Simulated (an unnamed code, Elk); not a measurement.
Cu3Pd by two all-electron programs

```
Cu Pd
1.0
     3.69700    0.00000    0.00000
     0.00000    3.69700    0.00000
     0.00000    0.00000    3.65900
Cu Pd
3 1
Cartesian
  0.0000 1.8485 1.8295
  1.8485 0.0000 1.8295
  1.8485 1.8485 0.0000
  0.0000 0.0000 0.0000
```

Atoms are numbered in the order listed.

The cell is COD entry 1525112, as deposited and not checked against the literature; nothing was relaxed.

Spin polarisation is left out, and whether a magnetic state lies lower isn't shown here.

Levels of theory: DFT, PBE, all-electron LAPW, scalar-relativistic (unnamed code); DFT, PBE, all-electron APW+lo, Dirac cores, scalar-relativistic bands (Elk 11.2.3 with local patches).

For LAPW: a Γ-centred 11×11×11 k mesh, Fermi–Dirac smearing of 0.05 eV, basis error target 1 meV/atom, no spin polarisation. Elk uses a Γ-centred 9×9×9 k mesh, Fermi–Dirac smearing of 0.0816 eV, R·Kmax = 8 on the mean sphere radius, lmax = 10.

Levels are in eV from the Fermi level of each run, named by the unnamed code's filling and matched by band index.

Give the gap or its absence and band levels at some symmetry points as each program finds them.

Gap: none: with an odd electron count and no spin polarisation the bands can't all be full, a metal in this set-up (in compounds, spin order or a distortion in a larger cell can open a gap).
| quantity | unnamed code | Elk | difference |
| --- | --- | --- | --- |
| third level below zero at Z (0.000, 0.000, 0.500) | -1.205 | -1.212 | -0.007 |
| highest filled level at Z (0.000, 0.000, 0.500) | -0.452 | -0.468 | -0.016 |
| lowest empty level at Z (0.000, 0.000, 0.500) | 7.000 | 6.985 | -0.015 |
| third empty level at Z (0.000, 0.000, 0.500) | 7.195 | 7.170 | -0.025 |
| third level below zero at Γ (0.000, 0.000, 0.000) | -0.427 | -0.441 | -0.014 |
| highest filled level at Γ (0.000, 0.000, 0.000) | -0.380 | -0.393 | -0.013 |
| lowest empty level at Γ (0.000, 0.000, 0.000) | 2.007 | 1.977 | -0.030 |
| third empty level at Γ (0.000, 0.000, 0.000) | 2.221 | 2.191 | -0.030 |
| third level below zero at X (0.000, 0.500, 0.000) | -1.168 | -1.176 | -0.008 |
| highest filled level at X (0.000, 0.500, 0.000) | -0.402 | -0.418 | -0.016 |
| lowest empty level at X (0.000, 0.500, 0.000) | 6.925 | 6.910 | -0.015 |
| third empty level at X (0.000, 0.500, 0.000) | 7.123 | 7.109 | -0.014 |

How closely do the listed levels (all under 8 eV) agree, and where least?

On average within 17 meV; the largest difference is 30 meV, for the lowest empty level at Γ (0.000, 0.000, 0.000). Mesh, smearing or basis can differ between the runs, so the differences give a measure of numerical error and don't rank the programs.

Wall time of the runs with 4 atoms in the input: unnamed code, 3.4 min on one thread of Arm Neoverse V2. The hosts were shared with other jobs. The unnamed code was a development build.
